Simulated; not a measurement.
Input and command of a calculation (plane waves; scalar-relativistic PAW potentials unless the input names others):

```yaml
crystal:
  lattice:
    - [3.9073988795, 0.0, 0.0]
    - [0.0, 3.9073988795, 0.0]
    - [0.0, 0.0, 6.9572141782]
  atoms:
    - { symbol: Ca, position: [0.5, 0.0, 0.1930368902] }
    - { symbol: Ca, position: [0.0, 0.5, 0.8069631098] }
    - { symbol: Cl, position: [0.5, 0.0, 0.6458072041] }
    - { symbol: Cl, position: [0.0, 0.5, 0.3541927959] }
    - { symbol: F, position: [0.0, 0.0, 0.0] }
    - { symbol: F, position: [0.5, 0.5, 0.0] }
basis:
  ecutwfc: 420
kpoints:
  mp_grid: { grid: [6, 6, 4] }
hamiltonian:
  xc: pbesol
scf:
  occupations: { method: methfessel_paxton, width: 2.0 }
  max_iter: 100
output:
  forces: true
  eigenvalues: true
  stress: true
```

```bash
dft run input.yaml --threads 1 --pin off --max-ram 2560MiB --backend cpu --events-out ev --progress --plain --runs-dir out
```

Abridged log:
```
Basis set: ecut = 420 eV, 2111 PW (Γ), exchange–correlation on 54×54×96 points (8 copies of the dense FFT grid, shifted against one another)
Bands: 40, of which v1, the nominal top of the filled ones, is band 24 counted from 1 (23 counted from 0)
Symmetry: 16 space group operations
k-points: 30 of 144
SCF iter   1: F=—  HF=-7323.404263 eV  |F-HF|=—  |Δ(HF+E_count)|=         —  Δρ=9.62e-3  dr2=7.57e-2  ethr=1.77e-3  ⟨swp⟩=8.5  Hψ=6191  notcnv=0
SCF iter   2: F=—  HF=-7323.381297 eV  |F-HF|=—  |Δ(HF+E_count)|=   2.30e-2  S|Δr|=    0.00e0  Δρ=2.82e-3  dr2=8.55e-3  ethr=1.58e-4  ⟨swp⟩=2.0  Hψ=1932  notcnv=0
SCF iter   3: F=—  HF=-7323.378720 eV  |F-HF|=—  |Δ(HF+E_count)|=   2.58e-3  S|Δr|=    0.00e0  Δρ=1.29e-3  dr2=2.79e-3  ethr=1.78e-5  ⟨swp⟩=3.0  Hψ=2252  notcnv=0
SCF iter   4: F=—  HF=-7323.377748 eV  |F-HF|=—  |Δ(HF+E_count)|=   9.72e-4  S|Δr|=    0.00e0  Δρ=3.51e-4  dr2=1.35e-4  ethr=5.81e-6  ⟨swp⟩=2.0  Hψ=2074  notcnv=0
SCF iter   5: F=—  HF=-7323.377740 eV  |F-HF|=—  |Δ(HF+E_count)|=   7.84e-6  S|Δr|=    0.00e0  Δρ=6.01e-5  dr2=3.54e-6  ethr=2.80e-7  ⟨swp⟩=3.0  Hψ=2351  notcnv=0
SCF iter   6: F=—  HF=-7323.377752 eV  |F-HF|=—  |Δ(HF+E_count)|=   1.20e-5  S|Δr|=    0.00e0  Δρ=2.00e-5  dr2=2.78e-7  ethr=7.38e-9  ⟨swp⟩=2.0  Hψ=1990  notcnv=0
SCF iter   7: F=-7323.377752 eV  HF=-7323.377752 eV  |F-HF|=3.30e-9  |Δ(HF+E_count)|=   1.42e-7  S|Δr|=    0.00e0  Δρ=3.39e-6  dr2=1.03e-8  ethr=2.08e-10  ⟨swp⟩=7.0  Hψ=4369  notcnv=0
SCF 1 converged in 7 iterations: F = -7323.377752 eV  dr2 = 1.03e-8
SCF converged after 7 iterations
Stability not checked: this state was not tested for a lower state beside it, because cold or Methfessel-Paxton smearing, or corrected tetrahedra, fill the levels in a way that the test cannot read (fill_not_monotonic; see scf.lower_state_search)
Free energy (F): -7323.377752 eV
Harris-Foulkes:  -7323.377752 eV  (|F-HF|=3.30e-9)
Internal energy: -7324.668046 eV  (E = F + TS)
E sigma→0 (E₀):  -7323.700325 eV
Entropy (-TS):   1.290294 eV (215.049 meV/atom)
Fermi energy:    7.499300 eV
Step filling:    the computed levels leave a gap of 5.3433 eV = 2.7 smearing widths at the electron count; against every level under it full and every level over it empty, smearing changes F+E_penalty+E_count by +185.567 meV and its σ→0 estimate by -137.007 meV
--- Forces (eV/Å), atoms counted from 1 ---
  atom   1  Ca     0.00000000     0.00000000    -0.02915381
  atom   2  Ca     0.00000000     0.00000000     0.02915381
  atom   3  Cl     0.00000000     0.00000000     0.12878131
  atom   4  Cl     0.00000000     0.00000000    -0.12878131
  atom   5  F      0.00000000     0.00000000     0.00000000
  atom   6  F      0.00000000     0.00000000     0.00000000
--- Stress (GPa, compression-positive) ---
       -4.348367       0.000000       0.000000
        0.000000      -4.348367       0.000000
        0.000000       0.000000      -3.912992
  P = ⅓ Tr σ = -4.2032 GPa (-42.032 kbar)
```

What is wrong with this input?

The fault is a smearing of electronvolts (scf.occupations: {"method": "gaussian", "width": 0.02} → {"method": "methfessel_paxton", "width": 2.0}, the first being the value of the sound run). Setting it back cures it. The run converged all the same, with an energy at zero smearing 25.96 meV/atom below the reference's, pressure -4.20 GPa, largest force 0.129 eV/Å, gap on the mesh 5.34 eV, so convergence alone doesn't show that an input is right. A reference run from the same start on usual settings converged with pressure -3.28 GPa, largest force 0.149 eV/Å, gap on the mesh 5.55 eV.

Cost: of two timed runs behind this (inputs of 6 atoms), the shorter needed 8.5 s of wall time and the longer 59 s, on one thread (processor not recorded). Of these: PBEsol single point, 59 s. The program was a development build.
